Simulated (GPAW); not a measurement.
CSO:

```
CELL_PARAMETERS angstrom
3.29399 1.90179 2.02352
-3.29399 1.90179 2.02352
0.00000 -3.80357 2.02352
ATOMIC_POSITIONS crystal
S 0.54100 0.54100 0.54100
O 0.99149 0.99149 0.99149
C 0.79770 0.79770 0.79770
```

The cell comes from a database or a generator and needn't be the stable form of this composition.

Base run:

```yaml
Program: GPAW 26.7.0
Functional: PBE
Potentials_or_basis: GPAW PAW data sets (gpaw-data 1.2.1)
Cutoff: 800 eV
Basis: pw
k_mesh: 5 × 5 × 5
Occupations: fermi-dirac, width 0.05 eV
Spin: no spin polarisation
```

Its results: band gap on the k mesh 4.96 eV, indirect (least direct gap 5.08 eV); pressure 0.2 GPa; largest force 0.810 eV/Å.

Problem. The run is repeated on the same cell with these changes: functional from PBE to r2SCAN. What comes out?

Solution. Band gap on the k mesh 5.41 eV, indirect (least direct gap 5.52 eV); pressure -1.7 GPa; largest force 1.412 eV/Å.

r2SCAN gives the wider gap, since meta-GGAs in the generalised Kohn-Sham scheme recover part of the derivative discontinuity.

Caveats: the PAW data sets were made with another functional, which shifts forces and pressure a little (some runs).

A k mesh can miss the band edges.

Wall-clock times with 3 atoms in the input: PBE band structure, 84 s; r2SCAN band structure, 3.9 min. They ran on one thread of AMD EPYC 7B13 (Zen 3). Each time covers all that its run computed. The hosts were shared with other jobs.
